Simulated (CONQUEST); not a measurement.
# Cd2TeSe under changes of volume

One of the cells (32.061 Å³/atom); the others are scaled copies at fixed shape and fractional positions:

```xyz
8
Lattice="4.4913 0.0000 0.0000 0.0000 7.3413 0.0000 0.0000 0.0000 7.7791" Properties=species:S:1:pos:R:3 pbc="T T T"
Te    0.0000    4.6095    0.0000
Te    2.2456    4.6095    3.8896
Cd    0.0000    0.1109    0.0000
Cd    2.2456    0.1109    3.8896
Cd    0.0000    3.5510    2.5930
Cd    2.2456    3.5510    6.4826
Se    0.0000    0.8906    2.5930
Se    2.2456    0.8906    6.4826
```

The cell comes from a database or a generator and needn't be the stable form of this composition.

```yaml
Program: CONQUEST 1.3
Functional: PBEsol
Potentials_or_basis: PseudoDojo NC PBEsol, DZP, grid of 48 × 72 × 80 points
k_mesh: 6 × 4 × 4
Occupations: fermi-dirac, width 0.05 eV
Spin: no spin polarisation
```

| volume (Å³/atom) | energy over the lowest point (meV/atom) | pressure (GPa) | gap on the mesh (eV) |
| --- | --- | --- | --- |
| 30.138 | 9.31 | 2.3 | 0.39 |
| 30.779 | ? | ? | ? |
| 31.420 | 0.00 | 0.1 | 0.31 |
| 32.061 | 1.31 | -0.7 | 0.26 |
| 32.703 | 5.87 | -1.5 | 0.23 |
| 33.344 | 13.37 | -2.2 | 0.19 |
| 33.985 | 23.61 | -2.9 | 0.15 |

Task: What does the run at 30.779 Å³/atom give?

Result: Energy over the lowest point 2.47 meV/atom; pressure 1.1 GPa; gap on the mesh 0.35 eV.

Worked out: A Birch-Murnaghan fit of order 3 (a polynomial in V^(-2/3)) to the other rows has its minimum at 31.52 Å³/atom with B0 = V·E''(V) = 45 GPa and B' = 4.8 at fixed shape and positions, which overstates the stiffness. It gives 2.55 meV/atom at 30.779 Å³/atom, against the run's 2.47, and -dE/dV = 1.1 GPa, against 1.1. A straight line through the other rows of the gap, of slope -1.99 eV per unit of ln V, gives 0.35 eV, against the run's 0.35.

Energies are extrapolated to zero smearing.

Caveats: spin-orbit coupling is left out, which moves the levels of the heavy elements; the basis of atomic orbitals isn't converged, which shifts pressures, moduli and gaps; the real-space grid is too coarse here: the forces don't sum to zero and aren't listed, and the energy moves when atoms move against the grid (some runs).

A mesh can miss the band edges.

Cost: 7 timed runs behind this (PBEsol equation of state) took 2.2 to 2.5 min of wall time each (median 2.4 min), on one thread of Intel Xeon Platinum 8259CL (Skylake/Cascade Lake). Launch command: `OMP_NUM_THREADS=1 Conquest`. The hosts were shared with other jobs, which can slow a run.
